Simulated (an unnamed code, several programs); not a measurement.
A 5-atom cell of SrCd2Sb2 started from a crystallographic database, relaxed with r2SCAN in the unnamed code (plane waves, PAW): it is trigonal, P-3m1 (No. 164); a = 4.752 Å, c = 7.876 Å in the conventional setting, 30.80 Å³ an atom. Sr has 6 Sb at 3.38 Å; Cd has 4 Sb at 2.89–2.99 Å; Sb has 4 Cd at 2.89–2.99 Å and 3 Sr at 3.38 Å. The cell was then scaled with its shape and fractional coordinates held, which makes it stiffer than a relaxed compression. Spin-unpolarised throughout; all numbers are computed.

| V (Å³/atom) | E (meV/atom) |
| --- | --- |
| 28.949 | 17.49 |
| 29.873 | 4.09 |
| 30.797 | 0.00 |
| 32.645 | 14.23 |

Question: Pass a cubic E = c₀ + c₁u + c₂u² + c₃u³, with u = V − 30.566 Å³, through these points.

Answer: c₀ = 0.23, c₁ = -2.079, c₂ = 4.846, c₃ = -0.2915 (meV and Å³).

Question: Where is the minimum, and what bulk modulus follows?

Answer: dE/du = 0 at u = +0.219, so V₀ = 30.78 Å³. B = V₀ d²E/dV² = 30.78 × (2c₂ + 6c₃u) = 30.78 × 9.310 = 287 meV/Å³, and 1 meV/Å³ is 0.16022 GPa: 46 GPa. A third-order Birch-Murnaghan fit to all five points gives 30.79 Å³ and 45 GPa.

Question: Predict the energy and the pressure at the withheld volume, 31.721 Å³.

Answer: With u = +1.155: E ≈ 3.84 meV and P = −dE/dV ≈ -1.27 GPa. The run gives 3.78 meV and, from its stress, -1.27 GPa.

Run times: 5 of the runs behind this (r2SCAN single point; inputs of 5 atoms) took 17 to 20 s of wall time each (median 18 s), on 2 threads of Arm Neoverse N1. Launch command: `dft run input.yaml --threads 2 --pin off --max-ram 3686MiB --backend cpu --events-out ev --progress --plain --runs-dir out`. The hosts were shared with other jobs. The unnamed code was a development build.
